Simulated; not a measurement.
RbCdF3, space group Pm-3m, an SCF with some post-processing

Computed with an electronic-structure code through its Python package.

`run_report.py`
```python
"""Bonding analysis of RbCdF3."""

import argparse
import itertools

import dft as az
import numpy as np
from pymatgen.core import Lattice, Structure
from pymatgen.core import Structure
from pymatgen.io.ase import AseAtomsAdaptor

parser = argparse.ArgumentParser(description="Bonding analysis of RbCdF3.")
parser.add_argument("--functional", required=True, help="exchange-correlation functional")
parser.add_argument("--mesh", type=int, nargs=3, default=[4, 4, 4], help="k-point sampling")
parser.add_argument("--scf-tol", type=float, required=True, help="SCF control")
parser.add_argument("--max-scf", type=int, default=200, help="SCF control")
parser.add_argument("--extra-bands", type=int, required=True, help="SCF control")
args = parser.parse_args()


def main() -> None:
    pmg_structure = Structure(
        Lattice([(4.42498, 0.0, 0.0), (0.0, 4.42498, 0.0), (0.0, 0.0, 4.42498)]),
        ["Rb", "Cd", "F", "F", "F"],
        [
            (0.0, 0.0, 0.0),
            (0.5, 0.5, 0.5),
            (0.0, 0.5, 0.5),
            (0.5, 0.0, 0.5),
            (0.5, 0.5, 0.0),
        ],
    )
    cell = az.Crystal.from_ase(AseAtomsAdaptor.get_atoms(pmg_structure))

    calc = (
        cell.calculation()
        .functional(args.functional)
        .kpoints(mesh=args.mesh, shift=0.5)  # sampling of the Brillouin zone
        .occupations(az.OccupationsMethod.FIXED)  # whole-number filling, right only where there is a gap
        .scf(tolerance=args.scf_tol, max_iterations=args.max_scf, extra_bands=args.extra_bands)
        .density()
        .bader_charges()
        .band_table()  # levels at the mesh points
        .density_of_states(energy_step=0.1, projected=True)
    )
    history = []
    outcome = calc.session().plan().execute(on_event=lambda event: history.append(event["data"]["dr2_ev"]) if event["event"] == "scf_iter" else None)
    rep = outcome.report
    print("density residual by iteration (eV):", " ".join(f"{value:.1e}" for value in history[:40]))

    print(f"free energy      {rep['free_energy_ev']:.5f} eV")
    print(f"per atom         {rep['free_energy_ev'] / len(outcome.lattice.sites):.5f} eV")
    print(f"SCF iterations   {rep['n_iterations']}  (converged: {rep['converged']})")

    # valence electrons inside a sphere about each atom
    rho = outcome.density()
    total = sum(channel.density_e_per_ang3 for channel in rho.channels[:2])
    grid_cell = np.asarray(rho.fft_grid_basis) @ outcome.lattice.cell_ang
    mesh = np.stack(np.meshgrid(*[np.arange(n) / n for n in rho.dims], indexing="ij"), axis=-1)
    for site in outcome.lattice.sites:
        offset = mesh - site.position_ang @ np.linalg.inv(grid_cell)
        offset -= offset.round()
        distance = np.min([np.linalg.norm((offset + shift) @ grid_cell, axis=-1) for shift in itertools.product((-1, 0, 1), repeat=3)], axis=0)
        inside = [total[distance < radius].sum() * rho.cell_volume_ang3 / total.size for radius in (0.8, 1.0, 1.2)]
        print(site.symbol, "electrons within 0.8, 1.0, 1.2 A:", np.round(inside, 2))

    charges = outcome.bader_charges()
    for atom in charges.atoms:
        print(f"Bader charge {atom.symbol:2s} {atom.partial_charge_e:+.3f} e")

    # direct or indirect, as far as the mesh can tell
    levels = np.array(rep["eigenvalues_ev"])
    filled = round(rep["n_electrons"] / 2)
    top, bottom = levels[:, filled - 1], levels[:, filled]
    print("top of band", filled, "at k =", rep["kpoints_frac"][top.argmax()], f"{top.max():.4f} eV")
    print("bottom of band", filled + 1, "at k =", rep["kpoints_frac"][bottom.argmin()], f"{bottom.min():.4f} eV")
    print(f"gap by band count {bottom.min() - top.max():.3f} eV, least direct gap {(bottom - top).min():.3f} eV")

    # d-band centre and width over a window about the Fermi level
    dos = outcome.density_of_states()
    energy = np.asarray(dos.energies_ev) - dos.fermi_ev
    window = (energy > -12) & (energy < 3)
    for index, site in enumerate(outcome.projected_density_of_states().sites):
        for shell in site.shells:
            if shell.l == 2:
                g = sum(np.sum(part.g_bin_mean_per_ev, axis=0) for part in shell.curves)[window]
                if g.sum() > 1e-6:
                    centre = (g * energy[window]).sum() / g.sum()
                    width = np.sqrt((g * (energy[window] - centre) ** 2).sum() / g.sum())
                    print(f"site {index} {site.species} {shell.label}: centre {centre:.3f} eV, rms width {width:.3f} eV")

    final = Structure(outcome.lattice.cell_ang, [s.symbol for s in outcome.lattice.sites], [s.position_frac for s in outcome.lattice.sites])
    distances = np.array([n.nn_distance for shell in final.get_all_neighbors(5.0) for n in shell])
    values, counts = np.unique(distances.round(2), return_counts=True)
    print("distance (A)  neighbours per atom")
    for value, count in list(zip(values, counts))[:14]:
        print(f"{value:10.2f} {count / len(final):10.2f}")


if __name__ == "__main__":
    main()
```

```console
$ python run_report.py --functional lda --scf-tol 1e-05 --extra-bands 6
DeckWarning: basis.ecutwfc = 420 eV, auto-derived from the records' recommended cutoffs: set by Rb (normal level)
density residual by iteration (eV): 2.2e-01 9.3e-03 2.4e-03 4.2e-04 1.4e-05 7.5e-07
free energy      -13673.65068 eV
per atom         -2734.73014 eV
SCF iterations   6  (converged: True)
Rb electrons within 0.8, 1.0, 1.2 A: [3.88 5.6  6.8 ]
Cd electrons within 0.8, 1.0, 1.2 A: [14.83 16.78 17.89]
F electrons within 0.8, 1.0, 1.2 A: [6.   6.81 7.4 ]
F electrons within 0.8, 1.0, 1.2 A: [6.   6.81 7.4 ]
F electrons within 0.8, 1.0, 1.2 A: [6.   6.81 7.4 ]
Bader charge Rb +0.892 e
Bader charge Cd +1.399 e
Bader charge F  -0.764 e
Bader charge F  -0.764 e
Bader charge F  -0.764 e
top of band 25 at k = [0.125, 0.375, 0.375] 3.6057 eV
bottom of band 26 at k = [0.125, 0.125, 0.125] 7.6009 eV
gap by band count 3.995 eV, least direct gap 5.119 eV
site 1 Cd 4D: centre -4.505 eV, rms width 1.402 eV
distance (A)  neighbours per atom
      2.21       2.40
      3.13       9.60
      3.83       3.20
      4.42       6.00
      4.95       9.60
```
(Warnings from the package without file and line.)

Notes:
- These settings explore the input space; cutoff and mesh may be short of convergence.
- Semilocal gaps usually lie well under measured ones.
- Projections exist only for the shells that the potentials hold, some of them semicore, and samples at single energies can miss narrow peaks.
- The empty d shell of the heavier alkali and alkaline-earth atoms, which makes much of a conduction band, may have no channel.
- This mesh misses the zone centre, where many direct gaps lie, so the gap can be several times too large.
- The crystal has a gap of about 4.00 eV on the mesh; bins of finite width blur the band edges.
- Grid values close to the nuclei reflect the PAW or pseudopotential construction, not the all-electron fields.
- The structure comes from a database of computed cells and needn't be a stable or known phase.
- Gaps and levels are Kohn-Sham values on a finite set of k-points, without spin-orbit coupling.
- The density of states is complete only as far up as bands were computed.
- A band centre counts only the states inside the window taken.
- It ran for 30 s on 1 thread of Arm Neoverse V1, with other jobs on the host, peak memory 0.41 GiB.

(Lines on the test bed's own set-up are left out of the output.)
